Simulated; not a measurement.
Energy ranking of CuI structures

Theory: DFT PBE, scalar-relativistic, plane waves, PAW. All cells share a 420 eV cutoff and Γ-centred k meshes spaced at most about 0.3 Å⁻¹ (about 0.25 or finer for metals, 2π included). No spin polarisation.

Formation energies are uncorrected and refer to the elements' standard structures at the same level.

All energies are static (0 K, no zero-point motion). The comparison covers the computed candidates alone. Weakly bound directions are ill-defined at this level, which has no dispersion term (P-3m1), and this can change margins and order among such cells. These runs have no spin–orbit coupling, which can matter for I. Kohn–Sham gaps at this level usually fall short of measured ones. The missing spin–orbit coupling can work the other way here. The zero gap of Fm-3m, R-3m, Pm-3m at 28.0 Å³/atom, Pm-3m at 24.4 Å³/atom may come from the functional, which often closes small gaps. No Hubbard U is applied to the 3d shell of Cu. The reference form of I is held partly by dispersion forces, which this level lacks.

Invented guesses and database cells were relaxed alike, and ends that match in structure were merged. ΔE counts from the first row. Coordination counts I atoms around Cu (those within 1.25 times the shortest such distance or 1.15 times the sum of covalent radii). The ends were matched against large subsets of the Crystallography Open Database and the Materials Project, so a missing match doesn't prove that a structure is unreported.

```
#                                                                          reached from               type and space group  atoms  Å³/atom  coordination  ΔE (meV/atom)  gap on mesh (eV)                      in databases
1                                                              a Materials Project cell                    P-3m1 (No. 164)      4     30.2          Cu 4              0              1.68                 Materials Project
2                                                            a cell as deposited in COD       zinc blende, F-43m (No. 216)      2     28.1          Cu 4              8              1.10                               COD
3                                                              a Materials Project cell         wurtzite, P6_3mc (No. 186)      4     28.1          Cu 4             11              1.14    Materials Project, matches COD
4  close-packed anion layers stacked A, repeated with a shift to B, changed on relaxing         rock salt, Fm-3m (No. 225)      2     23.6          Cu 6            243              0.00  matches a Materials Project cell
5                                                            a cell as deposited in COD                     R-3m (No. 166)      4     29.4          Cu 4            256              0.00                               COD
6                                             4-connected net, two elements alternating                    Pm-3m (No. 221)      6     28.0          Cu 4            406              0.00                          no match
7                                                VPt type (P4/mmm), changed on relaxing  caesium chloride, Pm-3m (No. 221)      2     24.4          Cu 8            722              0.00                          no match
```

The lowest: Space group P-3m1 (No. 164), trigonal, a = 4.177 Å, c = 7.997 Å. Around Cu lie 4 I at 2.61–2.70 Å and 3 Cu at 2.79 Å; around I lie 4 Cu at 2.61–2.70 Å. Its energy over the elements is −0.150 eV/atom. Whether it is stable depends on the other phases of the system, which aren't compared here. The Crystallography Open Database (COD) lists a cell that the form in F-43m (No. 216) matches; that form lies 8 meV/atom higher at this level, which the functional's error, temperature or pressure may reverse in nature.

```
CELL_PARAMETERS angstrom
4.17722 0.00000 0.00000
-2.08861 3.61758 0.00000
0.00000 0.00000 7.99678
ATOMIC_POSITIONS crystal
Cu 0.66667 0.33333 0.58726
Cu 0.33333 0.66667 0.41274
I 0.33333 0.66667 0.73861
I 0.66667 0.33333 0.26139
```

The second: Space group F-43m (No. 216), cubic, a = 6.078 Å. Around Cu lie 4 I at 2.63 Å; I has 4 Cu at 2.63 Å. Counting I atoms around Cu, the first and the second both have Cu 4. Cells relaxed within their symmetry can be saddle points. Some types were kept out of the candidates beforehand, so the set may lack a known form.
